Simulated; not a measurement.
AlGaN2: equation of state with LDA

AlGaN2:

```
CELL_PARAMETERS angstrom
3.14528 0.00000 0.00000
-1.57264 2.72389 0.00000
0.00000 0.00000 5.09689
ATOMIC_POSITIONS crystal
Ga 0.66667 0.33333 0.49717
Al 0.00000 0.00000 0.99926
N 0.00000 0.00000 0.62816
N 0.66667 0.33333 0.11180
```

The cell comes from a database or a generator and needn't be the stable form of this composition.

```yaml
Program: an electronic-structure code
Task: equation of state
Functional: LDA
Potentials_or_basis: built-in PAW
Cutoff: 420 eV
Density_cutoff: 1680 eV
k_mesh: 10 × 10 × 5
Occupations: fermi-dirac, width 0.05 eV
Spin: no spin polarisation
```

```yaml
Equilibrium_volume: 10.64 Å³/atom
Bulk_modulus_at_fixed_shape_and_positions: 207 GPa
Pressure_derivative_of_the_bulk_modulus: 4.1
```

Energy against volume, from the lowest point:
```csv
volume (Å³/atom),energy (meV/atom)
10.262,9.19
10.480,1.46
10.698,0.00
10.917,4.14
11.135,13.44
11.353,27.24
11.572,45.19
```

All runs of the series together: 33 s on 2 threads of Intel(R) Xeon(R) Processor @ 2.50GHz (Skylake/Cascade Lake) (shared host).

Caveat: the cell was scaled at fixed shape and fractional positions, which overstates the stiffness of a crystal with free parameters, most of all of layers and chains.
